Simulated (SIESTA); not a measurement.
PdPt in SIESTA: the effect of strain zz

PdPt:

```xyz
2
Lattice="1.3834 0.7987 4.3780 -1.3834 0.7987 4.3780 0.0000 -1.5974 4.3780" Properties=species:S:1:pos:R:3 pbc="T T T"
Pt    0.0000    0.0000    6.5669
Pd    0.0000    0.0000    0.0000
```

The cell comes from a database or a generator and needn't be the stable form of this composition.

The cell isn't the ideal one: cell strained along z.

Alike in all runs:

| Property | Result |
| --- | --- |
| Program | SIESTA 5.4.2 |
| Task | band structure |
| Functional | PBEsol |
| Potentials or basis | PseudoDojo 0.4 standard (PBEsol files) |
| Basis | DZP (energy shift 0.003 Ry; two zetas on semicore shells) |
| Grid cutoff | 800 Ry |
| Energy shift | 0.003 Ry |
| k mesh | 11 × 11 × 11 |
| Occupations | fermi-dirac, width 0.05 eV |
| Spin | no spin polarisation |

```csv
strain zz,pressure (GPa)
-0.04,6.3
-0.02,0.5
0,-4.1
0.02,-8.3
0.04,?
```

Task: What does the run with strain zz 0.04 give?

Result: Pressure -11.4 GPa.

Worked out: A parabola through the other rows of the pressure, of slope -142 GPa per unit of strain zz there, extrapolates to -11.5 GPa, against the run's -11.4.

Caveats: short orbitals over semicore shells can move pressures by several GPa; the basis of atomic orbitals isn't converged, which shifts pressures, moduli and gaps.

Run times: 5 timed runs behind this (PBEsol band structure; inputs of 2 atoms) took 2.9 to 4 min of wall time each (median 3.3 min), on one thread of Intel Xeon 6975P-C (Granite Rapids). Launch command of the longest: `siesta PdPt.fdf > PdPt.out 2>&1`. The hosts were shared, so the times are rough.
